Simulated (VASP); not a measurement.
# Na3Bi (P6_3/mmc) in VASP: further runs, part 2 of 3

VASP 6.6.1. Earlier steps stand in the parts before.

### 3 Band structure, PBE

POSCAR reads:

```
Na3Bi
1.0
    5.4480000000      0.0000000000      0.0000000000
   -2.7240000000      4.7181063998      0.0000000000
    0.0000000000      0.0000000000      9.6550000000
Bi Na
2 6
Direct
    0.6666666667      0.3333333333      0.7500000000
    0.3333333333      0.6666666667      0.2500000000
    0.6666666667      0.3333333333      0.4170000000
    0.3333333333      0.6666666667      0.9170000000
    0.6666666667      0.3333333333      0.0830000000
    0.3333333333      0.6666666667      0.5830000000
    0.0000000000      0.0000000000      0.7500000000
    0.0000000000      0.0000000000      0.2500000000
```

INCAR.step1 reads:

```
ALGO = Normal ; EDIFF = 1E-6
ENCUT = 600 ; GGA = PE
ISIF = 2 ; ISMEAR = -1
LASPH = T ; LCHARG = T
LREAL = F ; LWAVE = F
NBANDS = 54 ; NELM = 60
PREC = Accurate ; SIGMA = 0.05
```

KPOINTS.step1 reads:

```
k-points
0
Gamma
  5 5 3
```

INCAR.step2 reads:

```
ALGO = Normal ; EDIFF = 1E-6
ENCUT = 600 ; GGA = PE
ICHARG = 11 ; ISIF = 2
ISMEAR = 0 ; LASPH = T
LCHARG = F ; LREAL = F
LWAVE = F ; NBANDS = 54
NELM = 60 ; PREC = Accurate
SIGMA = 0.05
```

KPOINTS.step2 reads:

```
path GMKGALHA,LM,KH
20
line-mode
reciprocal
 0.0000000000  0.0000000000  0.0000000000  G
 0.5000000000  0.0000000000  0.0000000000  M

 0.5000000000  0.0000000000  0.0000000000  M
 0.3333333333  0.3333333333  0.0000000000  K

 0.3333333333  0.3333333333  0.0000000000  K
 0.0000000000  0.0000000000  0.0000000000  G

 0.0000000000  0.0000000000  0.0000000000  G
 0.0000000000  0.0000000000  0.5000000000  A

 0.0000000000  0.0000000000  0.5000000000  A
 0.5000000000  0.0000000000  0.5000000000  L

 0.5000000000  0.0000000000  0.5000000000  L
 0.3333333333  0.3333333333  0.5000000000  H

 0.3333333333  0.3333333333  0.5000000000  H
 0.0000000000  0.0000000000  0.5000000000  A

 0.5000000000  0.0000000000  0.5000000000  L
 0.5000000000  0.0000000000  0.0000000000  M

 0.3333333333  0.3333333333  0.0000000000  K
 0.3333333333  0.3333333333  0.5000000000  H
```

Potentials or basis: VASP PAW PBE potentials, release 64 (Bi_d_GW, Na_sv_GW).

The run is started by

```
$ cat potpaw_PBE.64/Bi_d_GW/POTCAR potpaw_PBE.64/Na_sv_GW/POTCAR > POTCAR
$ cp INCAR.step1 INCAR
$ cp KPOINTS.step1 KPOINTS
$ mpirun -np 1 vasp_std > vasp.out
$ cp INCAR.step2 INCAR
$ cp KPOINTS.step2 KPOINTS
$ mpirun -np 1 vasp_std > vasp.out
```

OUTCAR:

```text
EDIFF = 1E-6
   ENCUT = 600
   GGA = PE
   ICHARG = 11
   ISIF = 2
   ISMEAR = 0
   LASPH = T
   LREAL = F
   NELM = 60
   PREC = Accurate

 ion  position               nearest neighbor table
   1  0.667  0.333  0.750-
   2  0.333  0.667  0.250-
   3  0.667  0.333  0.417-
   4  0.333  0.667  0.917-
   5  0.667  0.333  0.083-
   6  0.333  0.667  0.583-
   7  0.000  0.000  0.750-
   8  0.000  0.000  0.250-

  LATTYP: Found a hexagonal cell.
 ALAT       =     5.4480000000
 C/A-ratio  =     1.7722099853

  Lattice vectors:

 A1 = (   5.4480000000,   0.0000000000,   0.0000000000)
 A2 = (  -2.7240000000,   4.7181063998,   0.0000000000)
 A3 = (   0.0000000000,   0.0000000000,   9.6550000000)

Analysis of symmetry for initial positions (statically):
=====================================================================
 Subroutine PRICEL returns:
 Original cell was already a primitive cell.

 Routine SETGRP: Setting up the symmetry group for a
 hexagonal supercell.

 Subroutine GETGRP returns: Found 24 space group operations
 (whereof 12 operations were pure point group operations)
 out of a pool of 24 trial point group operations.

The static configuration has the point symmetry D_3d.
 The point group associated with its full space group is D_6h.

Analysis of symmetry for dynamics (positions and initial velocities):
=====================================================================
 Subroutine PRICEL returns:
 Original cell was already a primitive cell.

 Routine SETGRP: Setting up the symmetry group for a
 hexagonal supercell.

 Subroutine GETGRP returns: Found 24 space group operations
 (whereof 12 operations were pure point group operations)
[... 123 lines left out ...]
   ISMEAR =     0;   SIGMA  =   0.05  broadening in eV -4-tet -1-fermi 0-gaus
   EFERMI_NEDOS =   21; number of points for ismear=-14 and -15
   IALGO  =     38    algorithm
   IMIX   =      4    mixing-type and parameters
     AMIX     =   0.40;   BMIX     =  1.00
     AMIX_MAG =   1.60;   BMIX_MAG =  1.00
  volume/ion in A,a.u.               =      31.02       209.35
  Fermi-wavevector in a.u.,A,eV,Ry     =   1.158733  2.189688 18.268026  1.342662
  Thomas-Fermi vector in A             =   2.295332
   LORBIT       =      0    0 simple, 1 ext, 2 COOP (PROOUT), +10 PAW based schemes
   GGA     = PE    functional components
   LHFCALC =     F    Hartree Fock is set to
   AEXX    =    0.0000 exact exchange contribution
   IVDW    =     0    specifies the selected vdW correction
   LEPSILON=     F    determine dielectric tensor
   LRPA    =     F    only Hartree local field effects (RPA)
 non-spin polarized calculation
 Gauss-broadening in eV      SIGMA  =   0.05
  energy-cutoff  :      600.00
  volume of cell :      248.17
 maximum number of plane-waves:      8316
 NGX is ok and might be reduce to    48

 number of electron      88.0000015 magnetization

 Free energy of the ion-electron system (eV)
  ---------------------------------------------------
  ext. energy  EPLUGINS =         0.00000000
  ---------------------------------------------------
  free energy    TOTEN  =       -30.72877850 eV

  energy without entropy =      -30.72540513  energy(sigma->0) =      -30.72709181

 E-fermi :   0.7889     XC(G=0):  -7.7730

 val. band max:        0.7610545689   @ k =   0.0000   0.0000   0.0000
 cond. band min:       0.8097390706   @ k =   0.0000   0.0000   0.0789
 fundamental gap:      0.0486845018
 Fermi energy:         0.7888627011

 k-point     1 :       0.0000    0.0000    0.0000
  band No.  band energies     occupation
      1    -151.0790      2.00000
      2    -151.0790      2.00000
      3     -51.5080      2.00000
      4     -51.5060      2.00000
      5     -51.5055      2.00000
      6     -51.5038      2.00000
[... 1357 lines left out ...]
     53       6.3984      0.00000
     54       7.1016      0.00000

 [... further k-points ...]
[... 5 lines left out ...]
  --------------------------------------------------------------------------------------
  -------------------------------------------------------------------------------------
  Total        2.1973399      2.1973399      1.7833510      0.0000000     -0.0000000     -0.0000000
  in kB       14.1856982     14.1856982     11.5130479      0.0000000     -0.0000000     -0.0000000
  external PRESSURE =      13.2948147 kB  Pullay stress =       0.0000000 kB

 VOLUME and BASIS-vectors are now :
 -----------------------------------------------------------------------------
  energy-cutoff  :      600.00
  volume of cell :      248.17
      direct lattice vectors                 reciprocal lattice vectors
     5.448000000  0.000000000  0.000000000     0.183553598  0.105974719  0.000000000
    -2.724000000  4.718106400  0.000000000     0.000000000  0.211949438  0.000000000
     0.000000000  0.000000000  9.655000000     0.000000000  0.000000000  0.103573278

 POSITION                                       TOTAL-FORCE (eV/Angst)
 -----------------------------------------------------------------------------------
      2.72400      1.57270      7.24125         0.000000      0.000000      0.000000
     -0.00000      3.14540      2.41375        -0.000000     -0.000000      0.000000
      2.72400      1.57270      4.02614         0.000000      0.000000      0.038338
     -0.00000      3.14540      8.85364         0.000000     -0.000000      0.038338
      2.72400      1.57270      0.80136        -0.000000      0.000000     -0.038338
     -0.00000      3.14540      5.62886        -0.000000     -0.000000     -0.038338
      0.00000      0.00000      7.24125         0.000000     -0.000000      0.000000
      0.00000      0.00000      2.41375         0.000000     -0.000000      0.000000
 -----------------------------------------------------------------------------------
    total drift:                               -0.000000      0.000000     -0.000000

  FREE ENERGIE OF THE ION-ELECTRON SYSTEM (eV)
  ---------------------------------------------------
  free  energy   TOTEN  =       -30.7287784971 eV

  energy  without entropy=      -30.7254051282  energy(sigma->0) =      -30.72709181
```

OUTCAR.step1:

```text
EDIFF = 1E-6
   ENCUT = 600
   GGA = PE
   ISIF = 2
[... 802 lines left out ...]
      2.72400      1.57270      0.80136         0.000000     -0.000000     -0.010019
     -0.00000      3.14540      5.62886        -0.000000      0.000000     -0.010019
      0.00000      0.00000      7.24125         0.000000     -0.000000     -0.000000
      0.00000      0.00000      2.41375        -0.000000      0.000000     -0.000000
 -----------------------------------------------------------------------------------
    total drift:                               -0.000000      0.000000     -0.000000

  FREE ENERGIE OF THE ION-ELECTRON SYSTEM (eV)
  ---------------------------------------------------
  free  energy   TOTEN  =       -31.2663532104 eV

  energy  without entropy=      -31.2613831478  energy(sigma->0) =      -31.26386818
```

OSZICAR.step1:

```text
N       E                     dE             d eps       ncg     rms          rms(c)
DAV:   1     0.173211981976E+04    0.17321E+04   -0.52764E+04  1298   0.235E+03
DAV:   2     0.168307126308E+03   -0.15638E+04   -0.15400E+04  1150   0.793E+02
DAV:   3    -0.132516222867E+02   -0.18156E+03   -0.17786E+03  1378   0.392E+02
DAV:   4    -0.307128925385E+02   -0.17461E+02   -0.17404E+02  1656   0.142E+02
DAV:   5    -0.317867992338E+02   -0.10739E+01   -0.10737E+01  1704   0.301E+01    0.284E+00
DAV:   6    -0.313918273097E+02    0.39497E+00   -0.49191E-01  1714   0.511E+00    0.146E+00
DAV:   7    -0.312598821388E+02    0.13195E+00   -0.32002E-01  1560   0.374E+00    0.511E-01
DAV:   8    -0.312654519535E+02   -0.55698E-02   -0.30853E-02  1378   0.185E+00    0.187E-01
DAV:   9    -0.312661024351E+02   -0.65048E-03   -0.23709E-03  1632   0.619E-01    0.832E-02
DAV:  10    -0.312663240685E+02   -0.22163E-03   -0.50432E-04  1370   0.237E-01    0.263E-02
DAV:  11    -0.312663532552E+02   -0.29187E-04   -0.78567E-05  1458   0.626E-02    0.704E-03
DAV:  12    -0.312663532104E+02    0.44751E-07   -0.60777E-06  1054   0.300E-02
   1 F= -.31266353E+02 E0= -.31263868E+02  d E =-.497006E-02
```

It took 29 min on 1 thread of Intel Xeon 6975P-C (Granite Rapids), shared host; peak memory 2.3 GiB.

What came out:

- Band gap along the path: none (metal or under the smearing width)

Levels at the corners of the path, in eV from the Fermi level:
```
point  band 40  band 41  band 42  band 43  band 44  band 45  band 46  band 47  band 48  band 49
    Γ    -0.30    -0.29    -0.25    -0.25    -0.08    -0.08     1.28     3.46     3.57     3.57
    M    -2.01    -1.38    -0.82    -0.81    -0.41     1.58     1.68     1.71     3.43     3.78
    M    -2.01    -1.38    -0.82    -0.81    -0.41     1.58     1.68     1.71     3.43     3.78
    K    -1.76    -1.76    -1.30    -1.02    -1.02     1.25     3.33     3.37     3.37     3.50
    K    -1.76    -1.76    -1.30    -1.02    -1.02     1.25     3.33     3.37     3.37     3.50
    Γ    -0.30    -0.29    -0.25    -0.25    -0.08    -0.08     1.28     3.46     3.57     3.57
    Γ    -0.30    -0.29    -0.25    -0.25    -0.08    -0.08     1.28     3.46     3.57     3.57
    A    -1.80    -0.16    -0.16    -0.16    -0.16     1.10     1.10     3.38     3.38     3.65
    A    -1.80    -0.16    -0.16    -0.16    -0.16     1.10     1.10     3.38     3.38     3.65
    L    -2.30    -0.81    -0.81    -0.63    -0.63     1.15     1.15     2.65     2.65     3.99
    L    -2.30    -0.81    -0.81    -0.63    -0.63     1.15     1.15     2.65     2.65     3.99
    H    -1.95    -1.68    -1.68    -0.59    -0.59     2.00     2.00     2.22     2.22     4.34
    H    -1.95    -1.68    -1.68    -0.59    -0.59     2.00     2.00     2.22     2.22     4.34
    A    -1.80    -0.16    -0.16    -0.16    -0.16     1.10     1.10     3.38     3.38     3.65
    L    -2.30    -0.81    -0.81    -0.63    -0.63     1.15     1.15     2.65     2.65     3.99
    M    -2.01    -1.38    -0.82    -0.81    -0.41     1.58     1.68     1.71     3.43     3.78
    K    -1.76    -1.76    -1.30    -1.02    -1.02     1.25     3.33     3.37     3.37     3.50
    H    -1.95    -1.68    -1.68    -0.59    -0.59     2.00     2.00     2.22     2.22     4.34
```

Caveat: the log is that of the step along the path at fixed density, whose energy, stress, charges and moments have no meaning; spin-orbit coupling is left out, which moves the levels of the heavy elements.

### 4 Band structure, PBE

POSCAR is that of step 3.

INCAR.step1 is that of step 3.

KPOINTS.step1 is that of step 3.

INCAR.step2 is that of step 3.

KPOINTS.step2 is that of step 3.

The run is started by

```
$ cat potpaw_PBE.64/Bi_d_GW/POTCAR potpaw_PBE.64/Na_sv_GW/POTCAR > POTCAR
$ cp INCAR.step1 INCAR
$ cp KPOINTS.step1 KPOINTS
$ mpirun -np 1 vasp_std > vasp.out
$ cp INCAR.step2 INCAR
$ cp KPOINTS.step2 KPOINTS
$ mpirun -np 1 vasp_std > vasp.out
```

Run time: 30 min. Hardware: 1 thread of Intel Xeon 6975P-C (Granite Rapids), shared host; peak memory 2.3 GiB.

It converged, with:

- Band gap along the path: none (metal or under the smearing width)

Levels at the corners of the path, in eV from the Fermi level:
| point | band 40 | band 41 | band 42 | band 43 | band 44 | band 45 | band 46 | band 47 | band 48 | band 49 |
| --- | --- | --- | --- | --- | --- | --- | --- | --- | --- | --- |
| Γ | -0.30 | -0.29 | -0.25 | -0.25 | -0.08 | -0.08 | 1.28 | 3.46 | 3.57 | 3.57 |
| M | -2.01 | -1.38 | -0.82 | -0.81 | -0.41 | 1.58 | 1.68 | 1.71 | 3.43 | 3.78 |
| M | -2.01 | -1.38 | -0.82 | -0.81 | -0.41 | 1.58 | 1.68 | 1.71 | 3.43 | 3.78 |
| K | -1.76 | -1.76 | -1.30 | -1.02 | -1.02 | 1.25 | 3.33 | 3.37 | 3.37 | 3.50 |
| K | -1.76 | -1.76 | -1.30 | -1.02 | -1.02 | 1.25 | 3.33 | 3.37 | 3.37 | 3.50 |
| Γ | -0.30 | -0.29 | -0.25 | -0.25 | -0.08 | -0.08 | 1.28 | 3.46 | 3.57 | 3.57 |
| Γ | -0.30 | -0.29 | -0.25 | -0.25 | -0.08 | -0.08 | 1.28 | 3.46 | 3.57 | 3.57 |
| A | -1.80 | -0.16 | -0.16 | -0.16 | -0.16 | 1.10 | 1.10 | 3.38 | 3.38 | 3.65 |
| A | -1.80 | -0.16 | -0.16 | -0.16 | -0.16 | 1.10 | 1.10 | 3.38 | 3.38 | 3.65 |
| L | -2.30 | -0.81 | -0.81 | -0.63 | -0.63 | 1.15 | 1.15 | 2.65 | 2.65 | 3.99 |
| L | -2.30 | -0.81 | -0.81 | -0.63 | -0.63 | 1.15 | 1.15 | 2.65 | 2.65 | 3.99 |
| H | -1.95 | -1.68 | -1.68 | -0.59 | -0.59 | 2.00 | 2.00 | 2.22 | 2.22 | 4.34 |
| H | -1.95 | -1.68 | -1.68 | -0.59 | -0.59 | 2.00 | 2.00 | 2.22 | 2.22 | 4.34 |
| A | -1.80 | -0.16 | -0.16 | -0.16 | -0.16 | 1.10 | 1.10 | 3.38 | 3.38 | 3.65 |
| L | -2.30 | -0.81 | -0.81 | -0.63 | -0.63 | 1.15 | 1.15 | 2.65 | 2.65 | 3.99 |
| M | -2.01 | -1.38 | -0.82 | -0.81 | -0.41 | 1.58 | 1.68 | 1.71 | 3.43 | 3.78 |
| K | -1.76 | -1.76 | -1.30 | -1.02 | -1.02 | 1.25 | 3.33 | 3.37 | 3.37 | 3.50 |
| H | -1.95 | -1.68 | -1.68 | -0.59 | -0.59 | 2.00 | 2.00 | 2.22 | 2.22 | 4.34 |

Caveat: the log is that of the step along the path at fixed density, whose energy, stress, charges and moments have no meaning; spin-orbit coupling is left out, which moves the levels of the heavy elements.

### 5 Band structure, PBE

POSCAR is that of step 4.

Changes to INCAR.step1 since step 4:

```diff
@@ -5,3 +5,3 @@
 LREAL = F ; LWAVE = F
-NBANDS = 54 ; NELM = 60
+NBANDS = 46 ; NELM = 60
 PREC = Accurate ; SIGMA = 0.05
```

KPOINTS.step1 is that of step 4.

Changes to INCAR.step2 since step 4:

```diff
@@ -5,3 +5,3 @@
 LCHARG = F ; LREAL = F
-LWAVE = F ; NBANDS = 54
+LWAVE = F ; NBANDS = 46
 NELM = 60 ; PREC = Accurate
```

KPOINTS.step2 is that of step 4.

Potentials or basis: VASP PAW PBE potentials, release 54 (Bi_d, Na_pv).

The run is started by

```
$ cat potpaw_PBE.54/Bi_d/POTCAR potpaw_PBE.54/Na_pv/POTCAR > POTCAR
$ cp INCAR.step1 INCAR
$ cp KPOINTS.step1 KPOINTS
$ mpirun -np 1 vasp_std > vasp.out
$ cp INCAR.step2 INCAR
$ cp KPOINTS.step2 KPOINTS
$ mpirun -np 1 vasp_std > vasp.out
```

Wall time 16 min (1 thread of Intel Xeon 6975P-C (Granite Rapids), shared host); peak memory 1.7 GiB.

The run converged. Its results:

```
Band gap along the path : none (metal or under the smearing width)
```

Levels at the corners of the path, in eV from the Fermi level:
```csv
point,band 32,band 33,band 34,band 35,band 36,band 37,band 38,band 39,band 40,band 41
Γ,-0.30,-0.30,-0.25,-0.25,-0.08,-0.08,1.27,3.46,3.57,3.57
M,-2.02,-1.39,-0.82,-0.81,-0.41,1.58,1.68,1.70,3.43,3.78
M,-2.02,-1.39,-0.82,-0.81,-0.41,1.58,1.68,1.70,3.43,3.78
K,-1.76,-1.76,-1.30,-1.02,-1.02,1.25,3.33,3.37,3.37,3.50
K,-1.76,-1.76,-1.30,-1.02,-1.02,1.25,3.33,3.37,3.37,3.50
Γ,-0.30,-0.30,-0.25,-0.25,-0.08,-0.08,1.27,3.46,3.57,3.57
Γ,-0.30,-0.30,-0.25,-0.25,-0.08,-0.08,1.27,3.46,3.57,3.57
A,-1.80,-0.16,-0.16,-0.16,-0.16,1.10,1.10,3.38,3.38,3.65
A,-1.80,-0.16,-0.16,-0.16,-0.16,1.10,1.10,3.38,3.38,3.65
L,-2.30,-0.81,-0.81,-0.63,-0.63,1.14,1.14,2.64,2.64,3.98
L,-2.30,-0.81,-0.81,-0.63,-0.63,1.14,1.14,2.64,2.64,3.98
H,-1.96,-1.68,-1.68,-0.59,-0.59,1.99,1.99,2.22,2.22,4.33
H,-1.96,-1.68,-1.68,-0.59,-0.59,1.99,1.99,2.22,2.22,4.33
A,-1.80,-0.16,-0.16,-0.16,-0.16,1.10,1.10,3.38,3.38,3.65
L,-2.30,-0.81,-0.81,-0.63,-0.63,1.14,1.14,2.64,2.64,3.98
M,-2.02,-1.39,-0.82,-0.81,-0.41,1.58,1.68,1.70,3.43,3.78
K,-1.76,-1.76,-1.30,-1.02,-1.02,1.25,3.33,3.37,3.37,3.50
H,-1.96,-1.68,-1.68,-0.59,-0.59,1.99,1.99,2.22,2.22,4.33
```

Caveat: the log is that of the step along the path at fixed density, whose energy, stress, charges and moments have no meaning; spin-orbit coupling is left out, which moves the levels of the heavy elements.

[end of part 2 of 3]
